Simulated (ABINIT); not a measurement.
# TaS2 (R3m) in ABINIT: convergence with pawecutdg

Aim: find how far pawecutdg must go before the results for TaS2 settle, at PBE. This setting moves, with any that are tied to it; all else stays.

Program: ABINIT 10.8.3 (patched build). These are calculated values, not measurements. Logs are shortened: lines on timing, memory, paths and dates and some standing lists are left out, and cuts for length are marked. The log counts tension as positive stress, the text compression.

## Step 1: Starting point

It takes space group R3m (No. 160, trigonal). Conventional cell: a = 3.338 Å, b = 3.338 Å, c = 18.985 Å, α = 90.00°, β = 90.00°, γ = 120.00°. Ta (site symmetry 3m) is surrounded by 6 S at 2.47 Å. Around S (site symmetry 3m) lie 3 Ta at 2.47 Å. S (site symmetry 3m) has 3 Ta at 2.47 Å as nearest neighbours.

Measurements of this composition are mostly on another form, of space group No. 194.

## Step 2: With pawecutdg 20.6

Contents of run.abi:

```
pp_dirpath "./"
pseudos "Ta.GGA_PBE-JTH.xml, S.GGA_PBE-JTH.xml"

acell 6.6152904436 6.6152904436 6.6152904436 Angstrom
rprim
     0.2522660237     0.1456458567     0.9566342758
    -0.2522660237     0.1456458567     0.9566342758
     0.0000000000    -0.2912917134     0.9566342758
ntypat 2
znucl 73 16
natom 3
typat 1 2 2
xred
     0.1667489900     0.1667489900     0.1667489900
     0.4184459300     0.4184459300     0.4184459300
     0.5818050800     0.5818050800     0.5818050800

ecut 20.0
pawecutdg 20.6
pawxcdev 0

kptopt 1
ngkpt 9 9 9
nshiftk 1
shiftk 0.0 0.0 0.0

ixc 11

nband 17
occopt 4
tsmear 0.05 eV

nstep 100
tolvrs 1.0e-9

iomode 3
prtwf 0
prtden 0
prteig 0
prtebands 0
enunit 1
```

Potentials or basis: JTH PAW PBE v2.0.

Started as:

```bash
> abinit run.abi > log 2>&1
```

It took 4.5 min on 1 thread of Intel Xeon at 2.60GHz (Ice Lake), shared host; peak memory 0.23 GiB.

Results (log left out):

```
Free energy                                           : -2169.6926 eV
Pressure                                              : 1.3 GPa
Largest force                                         : 0.184 eV/Å
Band gap on the k mesh                                : none (metal or under the smearing width)
Valence electrons inside the program's atomic spheres : Ta 10.53; S 3.62, 3.63
```

## Step 3: With pawecutdg 24

Changes to run.abi since step 2:

```diff
@@ -18,3 +18,3 @@
 ecut 20.0
-pawecutdg 20.6
+pawecutdg 24.0
 pawxcdev 0
```

Potentials or basis: JTH PAW PBE v2.0.

Started as:

```bash
> abinit run.abi > log 2>&1
```

Run time: 4.5 min. Hardware: 1 thread of Intel Xeon at 2.60GHz (Ice Lake), shared host; peak memory 0.25 GiB.

It converged, with:

| Item | Value |
| --- | --- |
| Free energy | -2169.6936 eV |
| Pressure | 1.2 GPa |
| Largest force | 0.177 eV/Å |
| Band gap on the k mesh | none (metal or under the smearing width) |
| Valence electrons inside the program's atomic spheres | Ta 10.54; S 3.61 |

## Step 4: With pawecutdg 30

Changes to run.abi since step 3:

```diff
@@ -18,3 +18,3 @@
 ecut 20.0
-pawecutdg 24.0
+pawecutdg 30.0
 pawxcdev 0
```

Started as:

```bash
> abinit run.abi > log 2>&1
```

Wall time 4.4 min (1 thread of Intel Xeon at 2.60GHz (Ice Lake), shared host); peak memory 0.26 GiB.

The run converged. Its results:

* Free energy: -2169.6905 eV
* Pressure: 1.2 GPa
* Largest force: 0.202 eV/Å
* Band gap on the k mesh: none (metal or under the smearing width)
* Valence electrons inside the program's atomic spheres: Ta 10.54; S 3.61

## Step 5: With pawecutdg 36

Changes to run.abi since step 4:

```diff
@@ -18,3 +18,3 @@
 ecut 20.0
-pawecutdg 30.0
+pawecutdg 36.0
 pawxcdev 0
```

Started as:

```bash
> abinit run.abi > log 2>&1
```

It took 4.5 min on 1 thread of Intel Xeon at 2.60GHz (Ice Lake), shared host; peak memory 0.3 GiB.

The run converged. Its results:

* Free energy: -2169.6912 eV
* Pressure: 1.2 GPa
* Largest force: 0.197 eV/Å
* Band gap on the k mesh: none (metal or under the smearing width)
* Valence electrons inside the program's atomic spheres: Ta 10.55; S 3.61

## Step 6: With pawecutdg 44

Changes to run.abi since step 5:

```diff
@@ -18,3 +18,3 @@
 ecut 20.0
-pawecutdg 36.0
+pawecutdg 44.0
 pawxcdev 0
```

Potentials or basis: JTH PAW PBE v2.0.

Started as:

```bash
> abinit run.abi > log 2>&1
```

It took 4.6 min on 1 thread of Intel Xeon at 2.60GHz (Ice Lake), shared host; peak memory 0.34 GiB.

The run converged. Its results:

```
Free energy                                           : -2169.6897 eV
Pressure                                              : 1.2 GPa
Largest force                                         : 0.192 eV/Å
Band gap on the k mesh                                : none (metal or under the smearing width)
Valence electrons inside the program's atomic spheres : Ta 10.55; S 3.61
```

## Step 7: With pawecutdg 54

Changes to run.abi since step 6:

```diff
@@ -18,3 +18,3 @@
 ecut 20.0
-pawecutdg 44.0
+pawecutdg 54.0
 pawxcdev 0
```

Started as:

```bash
> abinit run.abi > log 2>&1
```

Run time: 4.8 min. Hardware: 1 thread of Intel Xeon at 2.60GHz (Ice Lake), shared host; peak memory 0.41 GiB.

Results (log left out):

```yaml
Free_energy: -2169.6893 eV
Pressure: 1.2 GPa
Largest_force: 0.191 eV/Å
Band_gap_on_the_k_mesh: none (metal or under the smearing width)
Valence_electrons_inside_the_program's_atomic_spheres: Ta 10.55; S 3.61
```

## Step 8: With pawecutdg 66

Changes to run.abi since step 7:

```diff
@@ -18,3 +18,3 @@
 ecut 20.0
-pawecutdg 54.0
+pawecutdg 66.0
 pawxcdev 0
```

Potentials or basis: JTH PAW PBE v2.0.

Started as:

```bash
> abinit run.abi > log 2>&1
```

run.abo:

```text
.Version 10.8.3 of ABINIT
 Symmetries : space group R3 m (#160); Bravais hR (rhombohedral)
================================================================================
 Values of the parameters that define the memory need of the present run
     intxc =       0    ionmov =       0      iscf =      17    lmnmax =      18
     lnmax =       6     mgfft =      54  mpssoang =       3    mqgrid =    3001
     natom =       3  nloc_mem =       2    nspden =       1   nspinor =       1
    nsppol =       1      nsym =       6    n1xccc =       1    ntypat =       2
    occopt =       4   xclevel =       2
       mpw =        1785          nfft =      157464          nkpt =          85
 PAW method is used; the additional fine FFT grid is defined by:
   mgfftf=        96    nfftf =    884736
================================================================================
================================================================================

--------------------------------------------------------------------------------
------------- Echo of variables that govern the present computation ------------
--------------------------------------------------------------------------------
 -outvars: echo values of preprocessed input variables --------
            acell      1.2501087182E+01  1.2501087182E+01  1.2501087182E+01 Bohr
              amu      1.80947900E+02  3.20660000E+01
             ecut      2.00000000E+01 Hartree
           enunit           1
                       outvar_i_n : Printing only first  50 k-points.
              ixc          11
                       outvar_i_n : Printing only first  50 k-points.
         kptrlatt        9    0    0      0    9    0      0    0    9
          kptrlen      5.67647920E+01
            natom           3
            nband          17
            ngfft          54      54      54
          ngfftdg          96      96      96
             nkpt          85
            nstep         100
             nsym           6
           ntypat           2
                       prtocc : prtvol=0, do not print more k-points.
           occopt           4
        pawecutdg      6.60000000E+01 Hartree
         pawxcdev           0
           prtden           0
        prtebands           0
           prteig           0
            prtwf           0
            rprim      2.5226602370E-01  1.4564585670E-01  9.5663427580E-01
                      -2.5226602370E-01  1.4564585670E-01  9.5663427580E-01
                       0.0000000000E+00 -2.9129171340E-01  9.5663427580E-01
          spgroup         160
           tolvrs      1.00000000E-09
           tsmear      1.83746611E-03 Hartree
            typat      1  2  2
           useylm           1
                       outvars : Printing only first  50 k-points.
           xangst      2.3609353868E-17 -1.2989732925E-17  3.1657697197E+00
                      -1.4069704307E-16 -1.6630708925E-17  7.9442967211E+00
                       2.2735011999E-17  3.1342417790E-16  1.1045709512E+01
            xcart      4.4615212820E-17 -2.4547037677E-17  5.9824377479E+00
                      -2.6587887812E-16 -3.1427485147E-17  1.5012545066E+01
                       4.2962946148E-17  5.9228585746E-16  2.0873365845E+01
[... 143 lines left out ...]
    3      -0.043487402909     -0.043487402909     -0.043487402909

 cartesian coordinates (angstrom) at end:
    1      0.00000000000000    -0.00000000000000     3.16576971966250
    2     -0.00000000000000    -0.00000000000000     7.94429672113764
    3      0.00000000000000     0.00000000000000    11.04570951230240

 cartesian forces (hartree/bohr) at end:
    1      0.00000000000000     0.00000000000000     0.00008509811370
    2     -0.00000000000000    -0.00000000000000    -0.00372634304088
    3      0.00000000000000     0.00000000000000     0.00364124492719
 frms,max,avg= 1.7369046E-03 3.7263430E-03   0.000E+00  0.000E+00 -4.861E-06 h/b

 cartesian forces (eV/Angstrom) at end:
    1      0.00000000000000     0.00000000000000     0.00437592094757
    2     -0.00000000000000    -0.00000000000000    -0.19161626341809
    3      0.00000000000000     0.00000000000000     0.18724034247052
 frms,max,avg= 8.9315226E-02 1.9161626E-01   0.000E+00  0.000E+00 -2.500E-04 e/A
 length scales= 12.501087181739 12.501087181739 12.501087181739 bohr
              =  6.615290443600  6.615290443600  6.615290443600 angstroms
 Fermi (or HOMO) energy (eV) =   3.28693   Average Vxc (eV)= -10.24403
 Eigenvalues (   eV  ) for nkpt=  85  k points:
 kpt#   1, nband= 17, wtk=  0.00137, kpt=  0.0000  0.0000  0.0000 (reduced coord)
 -64.72069  -31.19541  -31.08832  -31.08832  -10.81605   -9.00673   -2.66095    0.84387
   0.84387    1.95977    1.95977    2.82001    4.08115    6.53995    6.53995    6.75418
   6.75418
 prteigrs : prtvol=0 or 1, do not print more k-points.

--- !EnergyTerms
iteration_state     : {dtset: 1, }
comment             : Components of total free energy in Hartree
kinetic             :  1.48678831437501E+01
hartree             :  2.33732651784212E+01
xc                  : -1.55624896092619E+01
Ewald energy        : -5.17892256994114E+01
psp_core            :  5.05939003670701E+00
local_psp           : -4.36848626162031E+01
PAW spherical_terms : -1.19985822969843E+01
internal            : -7.97346218629824E+01
'-kT*entropy'       :  1.15848608164446E-05
total_energy        : -7.97346102781216E+01
total_energy_eV     : -2.16968927745073E+03
...

--- !EnergyTermsDC
iteration_state     : {dtset: 1, }
comment             : '"Double-counting" decomposition of free energy'
band_energy         : -1.27874796117625E+01
Ewald energy        : -5.17892256994114E+01
psp_core            :  5.05939003670701E+00
xc_dc               : -2.73221143799032E+01
PAW spherical_terms :  7.10480888083663E+00
internal            : -7.97346207735334E+01
'-kT*entropy'       :  1.15848608164446E-05
total_energy_dc     : -7.97346091886726E+01
total_energy_dc_eV  : -2.16968924780532E+03
...

--- !EnergyTermsWithPAWCore
iteration_state     : {dtset: 1, }
comment             : 'Components of total free energy, including PAW core contributions'
Total energy        : -1.64034254203349E+04
Total energy DC     : -1.64034254192455E+04
Total energy (eV)   : -4.46359944869877E+05
Total energy DC (eV): -4.46359944840232E+05
...

 Cartesian components of stress tensor (hartree/bohr^3)
  sigma(1 1)= -2.05442117E-05  sigma(3 2)=  0.00000000E+00
  sigma(2 2)= -2.05442133E-05  sigma(3 1)=  0.00000000E+00
  sigma(3 3)= -8.16423672E-05  sigma(2 1)=  0.00000000E+00

-Cartesian components of stress tensor (GPa)         [Pressure=  1.2036E+00 GPa]
- sigma(1 1)= -6.04431577E-01  sigma(3 2)=  0.00000000E+00
- sigma(2 2)= -6.04431623E-01  sigma(3 1)=  0.00000000E+00
- sigma(3 3)= -2.40200137E+00  sigma(2 1)=  0.00000000E+00

== END DATASET(S) ==============================================================
================================================================================

 -outvars: echo values of variables after computation  --------
            acell      1.2501087182E+01  1.2501087182E+01  1.2501087182E+01 Bohr
           etotal     -7.9734609189E+01
            fcart      6.3922106402E-20  7.7392456307E-19  8.5098113696E-05
                      -2.9738782120E-19 -1.9066817912E-18 -3.7263430409E-03
                       2.3346571479E-19  1.1327572281E-18  3.6412449272E-03
            rprim      2.5226602370E-01  1.4564585670E-01  9.5663427580E-01
                      -2.5226602370E-01  1.4564585670E-01  9.5663427580E-01
                       0.0000000000E+00 -2.9129171340E-01  9.5663427580E-01
           strten     -2.0544211723E-05 -2.0544213307E-05 -8.1642367224E-05
                       0.0000000000E+00  0.0000000000E+00  0.0000000000E+00
           xangst      2.3609353868E-17 -1.2989732925E-17  3.1657697197E+00
                      -1.4069704307E-16 -1.6630708925E-17  7.9442967211E+00
                       2.2735011999E-17  3.1342417790E-16  1.1045709512E+01
             xred      1.6674899000E-01  1.6674899000E-01  1.6674899000E-01
                       4.1844593000E-01  4.1844593000E-01  4.1844593000E-01
                       5.8180508000E-01  5.8180508000E-01  5.8180508000E-01
 Calculation completed.
```

Run time: 4.7 min. Hardware: 1 thread of Intel Xeon at 2.60GHz (Ice Lake), shared host; peak memory 0.46 GiB.

Results:

| Item | Value |
| --- | --- |
| Free energy | -2169.6892 eV |
| Pressure | 1.2 GPa |
| Largest force | 0.192 eV/Å |
| Band gap on the k mesh | none (metal or under the smearing width) |
| Valence electrons inside the program's atomic spheres | Ta 10.55; S 3.61 |

## Step 9: The series at a glance

| pawecutdg | energy less the tightest run (meV/atom) | pressure (GPa) | largest force (eV/Å) | SCF cycles | CPU time (s) | peak memory (GiB) |
| --- | --- | --- | --- | --- | --- | --- |
| 20.6 | -1.13 | 1.32 | 0.184 | 15 | 270 | 0.23 |
| 24 | -1.46 | 1.17 | 0.177 | 15 | 270 | 0.25 |
| 30 | -0.43 | 1.23 | 0.202 | 15 | 270 | 0.26 |
| 36 | -0.64 | 1.22 | 0.197 | 15 | 270 | 0.3 |
| 44 | -0.14 | 1.18 | 0.192 | 15 | 280 | 0.34 |
| 54 | -0.01 | 1.19 | 0.191 | 16 | 290 | 0.41 |
| 66 | 0.00 | 1.20 | 0.192 | 16 | 280 | 0.46 |

Against the tightest run, the energy stays within 1 meV/atom from 30 on; the pressure stays within 0.1 GPa from 24 on; the largest force stays within 0.005 eV/Å from 44 on. The tightest run that finished is the yardstick and may itself not be fully converged.
